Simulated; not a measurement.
## Tuning gaps by epitaxial strain

Plane-wave DFT, PBE, scalar-relativistic PAW potentials, cutoff 420 eV, no spin-orbit coupling; no spin polarisation. Equal strain along a and b of the conventional cell, c and the atoms relaxed; gaps sought over the whole zone.

```tsv
crystal	strain: gap (eV)
ZnS (F-43m)	-3.0 %: 2.034; -2.0 %: 2.032; -1.0 %: 2.025; +0.0 %: 2.018; +1.0 %: 1.933; +2.0 %: 1.852; +3.0 %: 1.775
AlN (P6_3mc)	-4.5 %: 4.438; -3.0 %: 4.410; -1.5 %: 4.333; +0.0 %: 4.034; +1.5 %: 3.735; +3.0 %: 3.445; +4.5 %: 3.168
SnO₂ (P4_2/mnm)	-4.5 %: 1.087; -3.0 %: 0.942; -1.5 %: 0.804; +0.0 %: 0.681; +1.5 %: 0.577; +3.0 %: 0.500; +4.5 %: 0.451
AlP (F-43m)	-3.0 %: 1.367; -2.0 %: 1.458; -1.0 %: 1.547; +0.0 %: 1.632; +1.0 %: 1.526; +2.0 %: 1.426; +3.0 %: 1.331
ZnO (P6_3mc)	-6.0 %: 0.613; -4.0 %: 0.671; -2.0 %: 0.716; +0.0 %: 0.744; +2.0 %: 0.753; +4.0 %: 0.749; +6.0 %: 0.742
```

**Question.** What are the slopes on either side of zero strain, and why can they differ?

**Answer.** ZnS (F-43m) -7 and -85; AlN (P6_3mc) -199 and -199; SnO₂ (P4_2/mnm) -82 and -69; AlP (F-43m) +85 and -106; ZnO (P6_3mc) +14 and +5 meV per % (over the first step on the compressive side, then on the tensile side; a positive slope means the gap grows as the plane is stretched). The slope drops from the first side to the second in ZnS (F-43m), AlP (F-43m). The gap is the smallest distance between any valence top and conduction valley, so its slope drops where another pair takes over. In ZnS (F-43m), AlP (F-43m) the shear part of the strain lowers the cubic symmetry and splits a degenerate band edge or a set of equal valleys, and whichever member moves into the gap sets it on each side of zero. Relaxations kept the strained cell's symmetry, so distortions at large strain weren't sought, and coherent films seldom hold more than 2 to 3 %. Splitting by shear is how strain cuts scattering and transport mass in Si and Ge channels; masses under strain weren't computed. The slope of one pair of band edges is as a rule more reliable than the Kohn–Sham gap, while the strain at which pairs cross shifts with the functional.

Cost: about 18 core-minutes for the runs cited, on Arm Neoverse V1, Intel Xeon 6975P-C (Granite Rapids), Intel Xeon Platinum 8559C (Emerald Rapids) and other processors (shared hosts).